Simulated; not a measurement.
**CdO under strains and displacements**

Computed with DFT PBEsol, scalar-relativistic, plane waves, PAW.

Plane waves to 420 eV, a k mesh through Γ of 15×15×8 on the computed 4-atom cell and Gaussian smearing (0.10 eV); no spin polarisation.

Reference cell:

```yaml
crystal:
  lattice:
    - [3.64389, 0.00000, 0.00000]
    - [-1.82195, 3.15571, 0.00000]
    - [0.00000, 0.00000, 5.72849]
  atoms:
    - { symbol: Cd, position: [0.66667, 0.33333, 0.49866] }
    - { symbol: Cd, position: [0.33333, 0.66667, 0.99866] }
    - { symbol: O, position: [0.66667, 0.33333, 0.88624] }
    - { symbol: O, position: [0.33333, 0.66667, 0.38624] }
```

Each variant moves atoms of this cell by the vectors given, if any (Å), and then applies a symmetric strain (tensor components, Cartesian axes). The reference cell isn't relaxed at this level. Energies are per atom at zero smearing, counted from the lowest variant. Pressure is positive in compression.

1. strain (xx yy zz yz xz xy, %) 2.27 2.27 -3.73 0.00 0.00 0.00; moves: Cd1 (0.000, 0.000, -0.030); Cd2 (0.000, 0.000, -0.030); O3 (0.000, 0.000, 0.030); O4 (0.000, 0.000, 0.030)
2. strain (xx yy zz yz xz xy, %) 0.50 0.50 6.49 0.00 0.00 0.00; moves: Cd1 (0.000, 0.000, 0.250); Cd2 (0.000, 0.000, 0.250); O3 (0.000, 0.000, -0.250); O4 (0.000, 0.000, -0.250)
3. strain (xx yy zz yz xz xy, %) -1.10 -1.10 4.90 0.00 0.00 0.00; moves: Cd1 (0.000, 0.000, 0.150); Cd2 (0.000, 0.000, 0.150); O3 (0.000, 0.000, -0.150); O4 (0.000, 0.000, -0.150)

Task: Order the variants by energy, lowest first.

Result: 1 (0.0 meV/atom), 3 (86.4 meV/atom), 2 (468.2 meV/atom).

Task: Order them by pressure, highest first.

Result: 2 (4.21 GPa), 3 (-2.33 GPa), 1 (-3.40 GPa).

This wurtzite form isn't the usual stable structure of the compound.

Time and hardware: 3 timed runs behind this (PBEsol single point; inputs of 4 atoms) took 9.1 to 9.7 s of wall time each, on one thread (processor not recorded). The program was a development build.
